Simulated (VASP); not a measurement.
**TiAu: relaxation of cell and atoms with PBEsol**

Crystal: TiAu.

```
Ti Au
1.0
     4.62393    0.00000    0.00000
     0.00000    2.84626    0.00000
     0.00000    0.00000    4.92183
Ti Au
2 2
Cartesian
  1.1560 0.0000 4.0048
  3.4679 0.0000 0.9171
  1.1560 1.4231 1.5739
  3.4679 1.4231 3.3479
```

The cell is a database's computed one.

```json
{"Program": "VASP 6.6.1", "Task": "relaxation of cell and atoms", "Functional": "PBEsol", "Potentials or basis": "VASP PAW PBE potentials, release 64 (Ti_sv, Au)", "Cutoff": "520 eV", "k mesh": "10 × 14 × 8", "Occupations": "gaussian, width 0.1 eV", "Spin": "no spin polarisation", "Further INCAR settings": "ALGO = Normal; EDIFF = 1e-07; IBRION = 2; EDIFFG = -0.002; NSW = 80; ISIF = 3"}
```

```json
{"Pressure after relaxing": "0.0 GPa", "Band gap on the k mesh": "none (metal or under the smearing width)"}
```

Final structure:
```cif
data_structure
_symmetry_space_group_name_H-M 'P 1'
_symmetry_Int_Tables_number 1
_cell_length_a 4.6239
_cell_length_b 2.8463
_cell_length_c 4.9218
_cell_angle_alpha 90.000
_cell_angle_beta 90.000
_cell_angle_gamma 90.000
_cell_volume 64.78
loop_
_atom_site_label
_atom_site_type_symbol
_atom_site_fract_x
_atom_site_fract_y
_atom_site_fract_z
_atom_site_occupancy
Ti1 Ti 0.25000 0.00000 0.81368 1
Ti2 Ti 0.75000 0.00000 0.18632 1
Au1 Au 0.25000 0.50000 0.31978 1
Au2 Au 0.75000 0.50000 0.68022 1
```

Levels at points of the mesh, in eV from the Fermi level:
```csv
k point,band 19,band 20,band 21,band 22,band 23,band 24,band 25,band 26,band 27
"(0.00, 0.00, 0.00)",-3.87,-3.16,-1.46,-0.62,-0.37,-0.17,0.08,1.66,2.20
"(0.50, 0.00, 0.00)",-3.86,-3.86,-0.77,-0.77,0.03,0.03,0.35,0.35,1.87
"(0.00, 0.50, 0.00)",-2.95,-1.86,-1.50,-1.15,-0.55,-0.09,-0.07,0.79,1.80
"(0.50, 0.50, 0.00)",-1.38,-1.38,-1.22,-1.22,-0.82,-0.82,0.51,0.51,2.40
"(0.00, 0.00, 0.50)",-3.98,-3.94,-1.48,-0.74,-0.59,-0.42,-0.17,0.68,1.72
"(0.50, 0.00, 0.50)",-3.77,-3.77,-2.95,-2.95,-0.73,-0.73,0.53,0.53,1.48
"(0.00, 0.50, 0.50)",-1.87,-0.99,-0.87,-0.77,-0.43,0.21,0.25,2.22,2.35
"(0.50, 0.50, 0.50)",-1.13,-1.13,-0.02,-0.02,0.08,0.08,0.83,0.83,2.15
```

Run time: 3.3 min on 1 thread of Intel(R) Xeon(R) Platinum 8488C (Sapphire Rapids), with other jobs on the host, peak memory 0.47 GiB.

Caveat: the relaxation stopped at its first step, so nothing moved; the PAW data sets were made with another functional, which shifts forces and pressure a little. The run has no spin-orbit coupling, so splittings on Au are missing.
